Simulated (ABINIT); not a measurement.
AlCu in ABINIT: the effect of functional

AlCu:

```
CELL_PARAMETERS angstrom
2.99751 0.00000 0.00000
0.00000 2.99751 0.00000
0.00000 0.00000 2.99751
ATOMIC_POSITIONS crystal
Cu 0.50000 0.50000 0.50000
Al 0.00000 0.00000 0.00000
```

The cell comes from a database or a generator and needn't be the stable form of this composition.

Alike in all runs:

| Property | Result |
| --- | --- |
| Program | ABINIT 10.8.3 (patched build) |
| Task | single point |
| Potentials or basis | JTH PAW PBE v2.0 |
| Cutoff | 844 eV |
| k mesh | 9 × 9 × 9 |
| Occupations | fermi-dirac, width 0.05 eV |
| Spin | no spin polarisation |

```tsv
functional	pressure (GPa)
LDA	-7.6
PBEsol	-4.7
RPBE	1.7
BLYP	?
AM05	-5.0
r2SCAN	-4.6
SCAN	-6.9
revPBE	1.0
PW91	-0.7
WC	-4.2
```

Problem. What does the run with functional BLYP give?

Solution. Pressure 4.6 GPa.

Caveats: the PAW data sets were made with another functional, which shifts forces and pressure a little.

Runs at the PBE level aren't shown here.

Time and hardware: 10 timed runs behind this (inputs of 2 atoms) took 24 to 83 s of wall time each (median 28 s), on one thread of Arm Neoverse V2. Of these: LDA single point, 24 s; r2SCAN single point, 83 s. This isn't a like-for-like benchmark. The hosts were shared with other jobs.
